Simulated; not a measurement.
input.yaml

```yaml
crystal:
  lattice:
    - [4.613584076, 0.0, 0.0]
    - [0.0, 4.613584076, 0.0]
    - [0.0, 0.0, 4.613584076]
  atoms:
    - { symbol: Sc, position: [0.5, 0.5, 0.0] }
    - { symbol: Sc, position: [0.0, 0.5, 0.5] }
    - { symbol: Sc, position: [0.5, 0.0, 0.5] }
    - { symbol: In, position: [0.0, 0.0, 0.0] }
    - { symbol: "N", position: [0.5, 0.5, 0.5] }
basis:
  ecutwfc: 420
kpoints:
  mp_grid: { grid: [8, 8, 8] }
hamiltonian:
  xc: pbe
scf:
  occupations: { method: gaussian, width: 0.1 }
output:
  forces: true
  stress: true
  eigenvalues: true
```

Command:
```bash
dft run input.yaml --threads 1 --pin off --max-ram 1331MiB --backend cpu --events-out ev --progress --plain --runs-dir out
```

All numbers below come from DFT PBE, scalar-relativistic, plane waves, PAW.

Part of what the program printed, abridged (iterations and final results):

```
SCF iter   1: F=—  HF=-12394.649752 eV  |F-HF|=—  |Δ(HF+E_count)|=         —  Δρ=1.48e-3  dr2=2.97e-3  ethr=1.77e-3  ⟨swp⟩=4.7  Hψ=4448  notcnv=0
SCF iter   2: F=—  HF=-12394.648972 eV  |F-HF|=—  |Δ(HF+E_count)|=   7.80e-4  Δρ=6.73e-4  dr2=4.29e-4  ethr=5.82e-6  ⟨swp⟩=2.0  Hψ=1704  notcnv=0
SCF iter   3: F=—  HF=-12394.649012 eV  |F-HF|=—  |Δ(HF+E_count)|=   4.00e-5  Δρ=3.74e-4  dr2=1.79e-4  ethr=8.42e-7  ⟨swp⟩=2.0  Hψ=1174  notcnv=0
SCF iter   4: F=—  HF=-12394.649016 eV  |F-HF|=—  |Δ(HF+E_count)|=   3.76e-6  Δρ=5.38e-5  dr2=3.37e-6  ethr=3.51e-7  ⟨swp⟩=2.0  Hψ=1323  notcnv=0
SCF iter   5: F=—  HF=-12394.649182 eV  |F-HF|=—  |Δ(HF+E_count)|=   1.66e-4  Δρ=1.82e-5  dr2=2.09e-7  ethr=6.61e-9  ⟨swp⟩=2.3  Hψ=1946  notcnv=0
SCF iter   6: F=-12394.649182 eV  HF=-12394.649182 eV  |F-HF|=6.08e-9  |Δ(HF+E_count)|=   8.86e-8  Δρ=4.27e-6  dr2=1.25e-8  ethr=1.96e-10  ⟨swp⟩=6.8  Hψ=4062  notcnv=0
SCF 1 converged in 6 iterations: F = -12394.649182 eV  dr2 = 1.25e-8
SCF converged after 6 iterations
Free energy (F): -12394.649182 eV
Harris-Foulkes:  -12394.649182 eV  (|F-HF|=6.08e-9)
Internal energy: -12394.634019 eV  (E = F + TS)
E sigma→0 (E₀):  -12394.641600 eV
Entropy (-TS):   -0.015163 eV (-3.033 meV/atom)
Fermi energy:    10.799060 eV
--- Per-component energies (eV) ---
  E_band       = -476.196865
  E_kinetic    = 1153.559144
  E_local      = -3647.208553  (includes V_loc(G=0)·N_el)
  E_nonlocal   = 656.649834
  E_hartree    = 1296.935143
  E_xc         = -589.658092
  E_vxc        = -564.952755  (∫ρ·V_xc dr)
  E_paw        = -7146.569264  (= ΣΔE_a)
  E_vpaw       = -668.113530  (= ΣTr[D̂ρ^β])
  E_aug_tail   = 0.000146  (compensation charges beyond the density's cutoff)
  E_ewald      = -4118.342377
  E_smearing   = -0.015163  (= −TS)
--- Forces (eV/Å), atoms counted from 1 ---
  atom   1  Sc     0.00000000     0.00000000     0.00000000
  atom   2  Sc     0.00000000     0.00000000     0.00000000
  atom   3  Sc     0.00000000     0.00000000     0.00000000
  atom   4  In     0.00000000     0.00000000     0.00000000
  atom   5  N      0.00000000     0.00000000     0.00000000
--- Stress (GPa, compression-positive) ---
       -8.211330       0.000000       0.000000
        0.000000      -8.211330       0.000000
        0.000000       0.000000      -8.211330
  P = ⅓ Tr σ = -8.2113 GPa (-82.113 kbar)
--- Band table (eV; the first three rows and the last of 35) ---
  k-point 0: bands = ["-39.1088", "-39.0460", "-39.0460", "-17.8530", "-17.8530", "-17.8530", "-17.7068", "-17.7068", "-17.7068", "-17.5608", "-17.5608", "-17.5608", "-3.7413", "-3.2583", "-3.2583", "-3.2583", "-3.2566", "-3.2566", "3.9190", "7.7325", "7.7325", "7.7325", "9.9327", "9.9327", "10.3040", "10.3040", "10.3040", "12.0187", "12.0187", "12.0187", "12.7404"]
  k-point 1: bands = ["-39.1066", "-39.0481", "-39.0460", "-17.8470", "-17.8470", "-17.8449", "-17.7087", "-17.7087", "-17.7076", "-17.5734", "-17.5651", "-17.5651", "-3.6955", "-3.2581", "-3.2575", "-3.2575", "-3.2554", "-3.2526", "3.9997", "7.5026", "7.6966", "7.6966", "9.6863", "10.0407", "10.2180", "10.2180", "10.3411", "11.6954", "12.0176", "12.0176", "12.6703"]
  k-point 2: bands = ["-39.1007", "-39.0539", "-39.0459", "-17.8308", "-17.8308", "-17.8212", "-17.7146", "-17.7146", "-17.7093", "-17.6078", "-17.5758", "-17.5758", "-3.5816", "-3.2576", "-3.2556", "-3.2556", "-3.2525", "-3.2429", "4.2090", "7.0588", "7.6140", "7.6140", "8.8915", "10.0262", "10.0262", "10.3427", "10.4397", "11.5876", "12.1762", "12.1762", "12.4938"]
  k-point 34: bands = ["-39.0664", "-39.0664", "-39.0664", "-17.9901", "-17.8488", "-17.8488", "-17.8488", "-17.6188", "-17.6188", "-17.6188", "-17.5214", "-17.5214", "-3.2698", "-3.2698", "-3.2698", "-3.2169", "-3.2169", "-2.7632", "5.5496", "5.8559", "5.8559", "5.8559", "9.3183", "9.3183", "9.3183", "11.2786", "11.2786", "11.2786", "11.8371", "11.8371", "11.8371"]
```

Self-consistency was reached.

Spin polarisation was left out, and a magnetic state may lie lower.

Cost: the PBE single point behind this (5 atoms in its input) took 11 s (wall time) on one thread (processor not recorded). The program was a development build.
